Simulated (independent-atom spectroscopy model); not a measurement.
# Ion backscattering of CdP₄

Material: CdP₄, density 3.798 g/cm³ (from a cell in the Crystallography Open Database). Simulated ion backscattering from a thin film (Rutherford cross sections with L'Ecuyer screening, mean atomic weights, no energy loss or resonances); ideal resolution, and atoms about as light as the ion give no peak.

Conditions: 2 MeV ⁴He ions, scattering angle 150°.

```csv
energy (keV),assignment,relative intensity,kinematic factor,cross section (b/sr)
1231,P,38.3,0.6156,0.325
1751,Cd,100.0,0.8755,3.39
```
